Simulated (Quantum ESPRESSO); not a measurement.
Nb2InSe4, 7 atoms in the cell. The cell holds a slab with vacuum, 7 atoms: a = 3.460 Å, b = 3.460 Å, c = 27.640 Å, α = 90.00°, β = 90.00°, γ = 120.00°. 

* Program: Quantum ESPRESSO 7.5
* Task: work function
* Functional: PBE
* Potentials or basis: PseudoDojo 0.4.1 SR PBE standard
* Cutoff: 1170 eV
* Density cutoff: 4680 eV
* k mesh: 4 × 4 × 1
* Occupations: cold, width 0.01 eV
* Spin: no spin polarisation
* Boundary across the vacuum: none
* Mixing mode: local-TF
* Mixing beta: 0.3
* Most SCF iterations: 150
* SCF threshold: 7e-09 Ry

Potentials or basis: PseudoDojo 0.4.1 SR PBE standard.

The run is started by

```bash
$ OMP_NUM_THREADS=1 mpirun -n 2 pw.x -in pw.in > pw.out
$ OMP_NUM_THREADS=1 mpirun -n 1 pp.x -in pp_density.in > pp_density.out
$ OMP_NUM_THREADS=1 mpirun -n 1 pp.x -in pp_potential.in > pp_potential.out
$ OMP_NUM_THREADS=1 mpirun -n 1 pp.x -in pp_elf.in > pp_elf.out
```

Hardware: 2 MPI ranks on Arm Neoverse V2 (shared host).

Question: Estimate the wall time of this run.

Answer: It took 2.1 min on 2 MPI ranks on Arm Neoverse V2 (shared host), peak memory 0.52 GiB a rank. Counts: scf iterations 20, k pools 1, bands 66, k points 4, g dense 208539.
